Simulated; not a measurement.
Crystal: BaO2.

```
Ba O
1.0
    -1.90080    1.90080    3.38930
     1.90080   -1.90080    3.38930
     1.90080    1.90080   -3.38930
Ba O
1 2
Direct
  0.00000 0.00000 0.00000
  0.60930 0.60930 0.00000
  0.39070 0.39070 0.00000
```

Base run:

```yaml
Program: an electronic-structure code
Functional: HSE06 form with a typed share of exact exchange
Potentials_or_basis: built-in PAW
Cutoff: "420 eV (not typed: the program's choice for these potentials)"
k_mesh: 6 × 6 × 6
Occupations: fermi-dirac, width 0.05 eV
Spin: no spin polarisation
```

Its results: band gap on the k mesh 2.87 eV, direct; pressure 1.8 GPa; largest force 0.231 eV/Å.

After a change of settings the same cell gave: band gap on the k mesh 3.18 eV, direct; pressure 1.2 GPa; largest force 0.381 eV/Å. Which change was it?
A. share of exact exchange from 0.1 to 0
B. share of exact exchange from 0.1 to 0.15
C. functional from HSE06 form with a typed share of exact exchange to LDA
D. functional from HSE06 form with a typed share of exact exchange to RPBE

B.

Caveats: spin-orbit coupling is left out, which moves the levels of the heavy elements; the PAW data sets come from PBE, with cores solved anew for the run's functional, which leaves a small shift of forces and pressure; the thresholds are loose for stress.

Runs at the PBE level aren't shown here.

Cost: 15 timed runs behind this (inputs of 3 atoms) needed 0.78 to 44 s of wall time each (median 27 s), on 2 threads of Arm Neoverse V2. Among them: HSE06 single point, 30 s. Launch command: `dft run input.yaml --threads 2 --pin off --max-ram 5632MiB --backend cpu --events-out ev --progress --plain --runs-dir out`. The hosts were shared, and the program was a development build.
